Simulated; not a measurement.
**Defects and dopants in ZrSiO4**

Calculated with a plane-wave PAW code (scalar-relativistic, PAW set soft_2), not measured. The host crystal, relaxed (Kohn–Sham gap 4.59 eV):

```xyz
12
Lattice="-3.3388 3.3388 3.0117 3.3388 -3.3388 3.0117 3.3388 3.3388 -3.0117" Properties=species:S:1:pos:R:3 pbc="T T T"
Zr    0.0000    0.0000    0.0000
Zr    0.0000    3.3388    1.5059
Si    0.0000    0.0000    3.0117
Si    3.3388    0.0000    1.5059
O     3.3388    2.1117   -1.0862
O     4.5658    0.0000    0.4196
O     2.1117    0.0000    0.4196
O     0.0000    1.2271    1.9255
O     2.1117    3.3388    1.0862
O     3.3388    1.2271    2.5921
O     3.3388   -1.2271    2.5921
O     1.2271    0.0000    4.0980
```

Atoms are relaxed in small periodic supercells at the host's cell. Formation energies are those of the neutral defect, with atoms from and to the elements' standard states and no corrections; they are left out where an element with a U changes, an open 4f shell is known to end too high at times, atoms moved far or the cell holds a carrier in a band. Levels (charge-transition levels between lowest states, in eV over the host's valence band top) are given only between neighbouring charges that were both run, relaxed alike and hold no carrier in the host's bands; gaps are mostly too small at this level of theory, and levels shift with them. Distances are those to the atoms of the nearest element, out to 1.25 times the shortest (mean and range); atoms of other elements can lie among them. They are left out where the atom moved off its site or the cell is too small to hold the shell. Moments under 0.05 μB aren't shown.

```csv
defect,method,host atoms,formation energy (eV),moment on the added atom (μB),"nearest element, host → defect (Å)",levels (eV),notes
Ge on a Zr site,PBE,36,?,–,?,–,–
As on a Zr site,PBE,36,9.89,0.08,8 O: 2.22 (2.15 to 2.28) → 2.22 (2.16 to 2.29),–,e
Se on an O site,PBE,36,7.41,–,1 Si: 1.64 → 2.08,–,–
Sn on a Zr site,PBE,36,6.45,–,8 O: 2.22 (2.15 to 2.28) → 2.22 (2.15 to 2.29),–,–
Sb on a Zr site,PBE,36,7.92,0.10,8 O: 2.22 (2.15 to 2.28) → 2.26 (2.18 to 2.34),(+1/0) 1.19,e
Te on an O site,PBE,36,–,–,–,–,b
La on a Zr site,PBE,36,–,0.07,8 O: 2.22 (2.15 to 2.28) → 2.35 (2.24 to 2.46),–,d f
Gd on a Zr site,PBE,36,–,6.67,8 O: 2.22 (2.15 to 2.28) → 2.30 (2.21 to 2.40),–,a c f
Lu on a Zr site,PBE,36,–,–,8 O: 2.22 (2.15 to 2.28) → 2.28 (2.18 to 2.37),–,d f
```

Notes: a, Gd without a U keeps its half-filled shell, but its 4f levels lie too near the Fermi level; b, atoms moved by 0.8 Å or more, so the name tells the start and not the end, and no energy is given; c, open f or d shells may hold a state above the lowest; d, state may not be the lowest; e, the neutral cell has a partly filled level in the gap; f, the neutral cell holds a carrier in a band of the host.

Task: Fill in the withheld row.

Result: formation energy (eV): 8.71; nearest element, host → defect (Å): 8 O: 2.22 (2.15 to 2.28) → 2.18 (2.14 to 2.22).

Among the PBE rows the formation energy rises in the order Sn on a Zr site (6.45), Se on an O site (7.41), Sb on a Zr site (7.92), Ge on a Zr site (8.71), As on a Zr site (9.89).

Caveats: atoms kept the symmetry of the start, so a distorted state could lie lower; small cells.

Time and hardware: 32 of the runs behind this took 2.3 s to 1.7 min of wall time each (median 19 s), on 8 threads of Arm Neoverse V1. For example: PBE single point (5 runs, 36 atoms), 2.3 to 7 s each; PBE cell relaxation (5 runs, 12 atoms), 18 to 23 s each; PBE relaxation (14 runs, 36 atoms), 14 s to 1.7 min each; PBE phonon run (3 runs), 66 to 74 s each. Launch command: `dft run input.yaml --threads 8 --pin off --max-ram 16384MiB --backend cpu --events-out ev --progress --plain --runs-dir out`. Each time covers all that its run computed. The machines were shared with other jobs. The program was a development build.
